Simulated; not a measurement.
The cell is Lu₂CdSe₄ (Fd-3m) from a database structure; cell and atoms were relaxed with r2SCAN. Space group Fd-3m (No. 227), cubic; a = 11.555 Å in the conventional setting, 27.55 Å³ an atom. Around Lu lie 6 Se at 2.80 Å; around Cd lie 4 Se at 2.66 Å; around Se lie 1 Cd at 2.66 Å and 3 Lu at 2.80 Å.

```
Lu Cd Se
1.0
     0.00000    5.77766    5.77766
     5.77766    0.00000    5.77766
     5.77766    5.77766    0.00000
Lu Cd Se
4 2 8
Direct
  0.62500 0.12500 0.12500
  0.12500 0.62500 0.12500
  0.12500 0.12500 0.62500
  0.12500 0.12500 0.12500
  0.75000 0.75000 0.75000
  0.50000 0.50000 0.50000
  0.35187 0.88271 0.88271
  0.88271 0.35187 0.88271
  0.88271 0.88271 0.35187
  0.88271 0.88271 0.88271
  0.89813 0.36729 0.36729
  0.36729 0.89813 0.36729
  0.36729 0.36729 0.89813
  0.36729 0.36729 0.36729
```

3 runs of a plane-wave code on this cell differ in the functional (and in the settings that go with it). Levels are in eV from each run's valence top; v1 is the last filled band, c1 the first empty one.

Run A, mean stress +0.9 GPa (compression positive):

| point | v2 | v1 | c1 | c2 |
| --- | --- | --- | --- | --- |
| Γ | 0.00 | 0.00 | 1.52 | 2.96 |
| X | -0.73 | -0.73 | 3.15 | 3.15 |
| U | -0.85 | -0.63 | 3.38 | 3.51 |
| L | -0.37 | -0.37 | 3.17 | 3.17 |

Run B, mean stress 0.0 GPa (compression positive):

| point | v2 | v1 | c1 | c2 |
| --- | --- | --- | --- | --- |
| Γ | 0.00 | 0.00 | 1.09 | 2.46 |
| X | -0.68 | -0.68 | 2.63 | 2.63 |
| U | -0.81 | -0.59 | 2.85 | 2.97 |
| L | -0.34 | -0.34 | 2.67 | 2.67 |

Run C, mean stress +0.9 GPa (compression positive):

| point | v2 | v1 | c1 | c2 |
| --- | --- | --- | --- | --- |
| Γ | 0.00 | 0.00 | 2.20 | 3.66 |
| X | -0.75 | -0.75 | 3.85 | 3.85 |
| U | -0.86 | -0.64 | 4.07 | 4.21 |
| L | -0.37 | -0.37 | 3.86 | 3.87 |

**Question.** Match the runs to r2SCAN, HSE06, PBE0.

**Answer.** A is HSE06, B is r2SCAN, C is PBE0. In order of the gap: r2SCAN 1.09, HSE06 1.52, PBE0 2.20 eV. The stress vanishes for r2SCAN, which relaxed the cell.

No spin polarisation and no zero-point or thermal motion.

The runs are scalar-relativistic, without spin-orbit coupling.

The stress of a hybrid is loosely converged in these runs.

The meshes of the hybrids are coarse, so their gaps aren't converged to the digits shown.

Wall time of the runs with 14 atoms in the input: r2SCAN single point, 12 s; PBE band structure, 17 s; PBE relaxation, 21 s; r2SCAN relaxation, 41 s; HSE06 single point, 82 s; PBE0 single point, 88 s. They ran on one NVIDIA H100 GPU, with 2 threads of AMD EPYC 7R13 (Zen 3). The times give a sense of scale, and aren't a controlled comparison. The hosts were shared, and the program was a development build.
